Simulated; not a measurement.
PbTe (rocksalt): the band gap by level of theory

Measured values to be reproduced:
- lattice constant a: 6.4494 ± 0.0001 Å (cubic lattice constant a at 200 K; 200 K; single-crystal x-ray diffraction; “Correlated local dipoles in PbTe”, 2017, arxiv:1709.02863)
- band gap: 0.19 eV (electronic band gap at 4 K; 4 K; literature value quoted in passing in the discussion of the calculated dispersion; quoted in “Lattice Properties of PbX (X = S, Se, Te): Experimental Studies and ab initio Calculations Including Spin-Orbit Effects”, 2008, arxiv:0808.3152)

The calculated numbers come from a PAW code. (Simulation; no magnetic order is allowed.)

The cell is PbTe in the rocksalt structure; cell and atoms were relaxed with r2SCAN. It is cubic, Fm-3m (No. 225); a = 6.536 Å in the conventional setting, 34.90 Å³ an atom. Pb is surrounded by 6 Te at 3.27 Å; Te is surrounded by 6 Pb at 3.27 Å.

```cif
data_structure
_symmetry_space_group_name_H-M 'Fm-3m'
_symmetry_Int_Tables_number 225
_cell_length_a 6.5357
_cell_length_b 6.5357
_cell_length_c 6.5357
_cell_angle_alpha 90.000
_cell_angle_beta 90.000
_cell_angle_gamma 90.000
_cell_volume 279.17
loop_
_atom_site_label
_atom_site_type_symbol
_atom_site_symmetry_multiplicity
_atom_site_Wyckoff_symbol
_atom_site_fract_x
_atom_site_fract_y
_atom_site_fract_z
_atom_site_occupancy
Pb1 Pb 4 a 0.00000 0.00000 0.00000 1
Te1 Te 4 b 0.50000 0.00000 0.00000 1
```

Relaxed lattice by functional, symmetry kept:
```
functional  k mesh  a (Å)  volume (Å³/atom)
       PBE   6×6×6  6.569             35.44
    r2SCAN   6×6×6  6.536             34.90
    PBEsol   6×6×6  6.444             33.44
       LDA   6×6×6  6.382             32.49
     HSE06   4×4×4  6.519             34.62
```

On this one geometry the levels give:
```csv
level,k mesh,gap (eV),kind,edges,least direct gap (eV),rough cost
LDA,8×8×8,0.71,direct,L,0.71,1.9 core-seconds
PBE,8×8×8,0.80,direct,L,0.80,4 core-seconds
PBE+SOC,8×8×8,0.02,direct,L,0.02,13 core-seconds
r2SCAN,8×8×8,1.09,direct,L,1.09,5 core-seconds
r2SCANh,6×6×6,1.43,direct,L,1.43,3 core-minutes
HSE06,6×6×6,1.20,direct,L,1.20,2.2 core-minutes
HSE06+SOC,4×4×4,0.27,direct,L,0.27,4 core-minutes
DDH-PBE0,6×6×6,0.93,direct,L,0.93,3 core-minutes
PBE0,6×6×6,1.74,direct,L,1.74,2.2 core-minutes
Hartree-Fock,6×6×6,5.41,direct,L,5.41,2.4 core-minutes
"G0W0@PBE (208 empty bands, 120 eV, 4×4×4)",4×4×4,1.02,–,L (mesh),–,30 core-seconds
"G0W0@PBE (517 empty bands, 220 eV, 4×4×4)",4×4×4,1.11,–,L (mesh),–,3 core-minutes
```
PBE, PBE+SOC, HSE06+SOC: smearing of 0.02 eV; the others have fixed occupations.
Wave cutoffs: 420 eV, 500 eV (r2SCAN, r2SCANh). Gaps under 0.1 eV (PBE+SOC) can't be told from a closed one: the bands may be in normal order or already inverted, which a gap's size doesn't show.
The G0W0 gap is PBE's gap over the path plus the quasiparticle shift read on the mesh. No extrapolation in bands, cutoff or mesh was made for G0W0.
Costs come from shared machines and give only the order; PBE's includes the band path. The runs had 4 threads of Intel(R) Xeon(R) Platinum 8559C (Emerald Rapids), with other jobs on the host.

HSE06 gives a direct gap of 1.20 eV at L. Spin-orbit coupling changes the PBE gap by -0.78 eV, to 0.02 eV.

Taking G0W0@PBE (517 empty bands, 220 eV, 4×4×4), 1.11 eV, as the yardstick (a computed one, not at the basis limit), r2SCAN comes nearest, -0.02 eV off; G0W0 itself took about 40 times r2SCAN's cost. The others: HSE06 +0.09, DDH-PBE0 -0.18, r2SCANh +0.32, PBE -0.31, LDA -0.40, PBE0 +0.63, Hartree-Fock +4.30 eV. The yardstick still moved by +0.09 eV in its last step of bands and cutoff, so this order can change. r2SCAN covers 73 % of the step from PBE to HSE06, while HSE06 needs about 28 times r2SCAN's cost (on a coarser mesh). All these functionals give a gap of the same kind, direct.

r2SCAN (ground state on 6×6×6): The clamped-ion dielectric constant comes out as 22.73 in all directions. Born charges, averaged over directions: Pb +5.73, Te -5.73 e. PBE (ground state on 6×6×6): ε∞: 26.99 in all directions. Born charges, averaged over directions: Pb +5.76, Te -5.76 e.

Calculation and measurement side by side:
- Lattice constant a, measured 6.4494 Å: PBE 6.569 (+1.9 %), r2SCAN 6.536 (+1.3 %), PBEsol 6.444 (-0.1 %), LDA 6.382 (-1.1 %), HSE06 6.519 (+1.1 %).
- Gap, measured 0.19 eV: LDA 0.71 (+0.52), PBE 0.80 (+0.61), PBE+SOC 0.02 (-0.17, or more if the bands are inverted), r2SCAN 1.09 (+0.90), r2SCANh 1.43 (+1.24), HSE06 1.20 (+1.01), HSE06+SOC 0.27 (+0.08), DDH-PBE0 0.93 (+0.74), PBE0 1.74 (+1.55), Hartree-Fock 5.41 (+5.22), G0W0@PBE (517 empty bands, 220 eV, 4×4×4) 1.11 (+0.92) eV.
The calculated lattice is static; the measured one holds thermal expansion and zero-point motion. Measured gaps include zero-point and thermal shifts, optical ones also the exciton binding, and spin-orbit coupling, which only the levels marked +SOC hold. In such narrow-gap compounds of heavy elements the bands can be inverted, in the sample or in a calculation; the differences are of unsigned gaps, so agreement can be luck. Reports marked as nanostructured, strained, doped, implanted or mixed samples, and transport gaps, were set aside.

The meshes of the hybrids are coarse, so their gaps aren't converged to the digits shown.
